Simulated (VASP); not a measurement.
Set up this calculation in VASP 6.6.1, as the native input.

| Item | Value |
| --- | --- |
| Task | band structure |
| Functional | r2SCAN50 |
| Potentials or basis | VASP PAW PBE potentials, release 64 (Hg, S) |
| Cutoff | 520 eV |
| k mesh | 4 × 4 × 4 |
| Occupations | fermi-dirac, width 0.05 eV |
| Spin | no spin polarisation |
| Grid for exact exchange (PRECFOCK) | Fast |
| Exchange at q = 0 | default |
| Further INCAR settings | ALGO = Normal; EDIFF = 1e-06 |

Crystal: HgS.

```
Hg S
1.0
     0.00000    2.92585    2.92585
     2.92585    0.00000    2.92585
     2.92585    2.92585    0.00000
Hg S
1 1
Direct
  0.00000 0.00000 0.00000
  0.75000 0.75000 0.75000
```

Measurements of this composition are mostly on another form, of space group No. 152.

One way to write it, as run:

POSCAR

```
HgS
1.0
    0.0000000000      2.9258500000      2.9258500000
    2.9258500000      0.0000000000      2.9258500000
    2.9258500000      2.9258500000      0.0000000000
Hg S
1 1
Direct
    0.0000000000      0.0000000000      0.0000000000
    0.7500000000      0.7500000000      0.7500000000
```

INCAR.step1

```
PREC = Accurate ; ENCUT = 520
EDIFF = 1E-5 ; ISMEAR = -1
SIGMA = 0.05 ; LREAL = F
LASPH = T ; NELM = 60
ALGO = Normal ; ISIF = 2
LWAVE = T ; LCHARG = F
GGA = PE
```

INCAR.step2

```
PREC = Accurate ; ENCUT = 520
EDIFF = 1E-6 ; ISMEAR = -1
SIGMA = 0.05 ; LREAL = F
LASPH = T ; NELM = 60
ALGO = Normal ; ISIF = 2
LWAVE = F ; LCHARG = F
METAGGA = R2SCAN ; LHFCALC = T
AEXX = 0.5 ; LMIXTAU = T
PRECFOCK = Fast ; ISTART = 1
```

KPOINTS

```
regular mesh
0
Gamma
  4 4 4
```

KPOINTS_OPT

```
path GXWKGLUWLK,UX
8
line-mode
reciprocal
 0.0000000000  0.0000000000  0.0000000000  G
 0.5000000000  0.0000000000  0.5000000000  X

 0.5000000000  0.0000000000  0.5000000000  X
 0.5000000000  0.2500000000  0.7500000000  W

 0.5000000000  0.2500000000  0.7500000000  W
 0.3750000000  0.3750000000  0.7500000000  K

 0.3750000000  0.3750000000  0.7500000000  K
 0.0000000000  0.0000000000  0.0000000000  G

 0.0000000000  0.0000000000  0.0000000000  G
 0.5000000000  0.5000000000  0.5000000000  L

 0.5000000000  0.5000000000  0.5000000000  L
 0.6250000000  0.2500000000  0.6250000000  U

 0.6250000000  0.2500000000  0.6250000000  U
 0.5000000000  0.2500000000  0.7500000000  W

 0.5000000000  0.2500000000  0.7500000000  W
 0.5000000000  0.5000000000  0.5000000000  L

 0.5000000000  0.5000000000  0.5000000000  L
 0.3750000000  0.3750000000  0.7500000000  K

 0.6250000000  0.2500000000  0.6250000000  U
 0.5000000000  0.0000000000  0.5000000000  X
```

Potentials or basis: VASP PAW PBE potentials, release 64 (Hg, S).

Run with:

```sh
$ cat potpaw_PBE.64/Hg/POTCAR potpaw_PBE.64/S/POTCAR > POTCAR
$ cp INCAR.step1 INCAR
$ mpirun -np 1 vasp_std > vasp.out
$ cp INCAR.step2 INCAR
$ mpirun -np 1 vasp_std > vasp.out
```

It gave:

```json
{"Pressure": "0.4 GPa"}
```

Caveat: the k mesh is coarse (spacing up to 0.46 Å⁻¹), so the values aren't converged, least of all with exact exchange; an unscreened hybrid on a path of extra k points without a Coulomb cutoff has errors near the mesh points, so the bands along the path aren't reliable; the PAW data sets were made with another functional, which shifts forces and pressure a little.

Wall time 11 min on 1 thread of Intel(R) Xeon(R) 6975P-C (Granite Rapids) (shared host), peak memory 0.21 GiB.
